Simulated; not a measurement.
Runs of the program on BiPt. Symmetry: P6_3/mmc, No. 194, hexagonal system. Conventional cell: a = 4.315 Å, b = 4.315 Å, c = 5.490 Å, α = 90.00°, β = 90.00°, γ = 120.00°. Bi (site symmetry -6m2) has 6 Pt at 2.84 Å as nearest neighbours. Around Pt (site symmetry -3m) lie 2 Pt at 2.75 Å and 6 Bi at 2.84 Å.

```tsv
level	cutoff (eV)	gap on the mesh (eV)	pressure (GPa)	relaxed volume (Å³/atom)
r2SCAN	500	none	0.0	23.00
BLYP	420	none	0.0	(b)
LDA	420	none	0.0	22.10
revPBE	420	none	0.0	24.01
RPBE	420	none	0.0	(a)
```

Alike in all rows: task relaxation of cell and atoms; potentials or basis built-in PAW; no spin polarisation; cell relaxed; k mesh 7 × 7 × 5; smearing fermi-dirac 0.05 eV.

**Question.** Estimate the missing entries.

**Answer.** (a) 24.16; (b) 25.23.

Caveats: the plane-wave basis is chosen anew once the cell has moved, so the energies of steps on either side of that aren't comparable; spin-orbit coupling is left out, which moves the levels of the heavy elements; the PAW data sets come from PBE, with cores solved anew for the run's functional, which leaves a small shift of forces and pressure.

A k mesh can miss the band edges, and the runs leave out spin-orbit coupling on Bi, Pt.

A gap of «none» marks a metal or a gap under the smearing width.

Wall time of the runs with 4 atoms in the input: BLYP cell relaxation, 16 s; LDA cell relaxation, 20 s; RPBE cell relaxation, 22 s; revPBE cell relaxation, 26 s; r2SCAN cell relaxation, 42 s. They ran on one thread of Intel Xeon at 2.3 GHz. Each time covers all that its run computed. The hosts were shared, so the times are rough. The program was a development build.
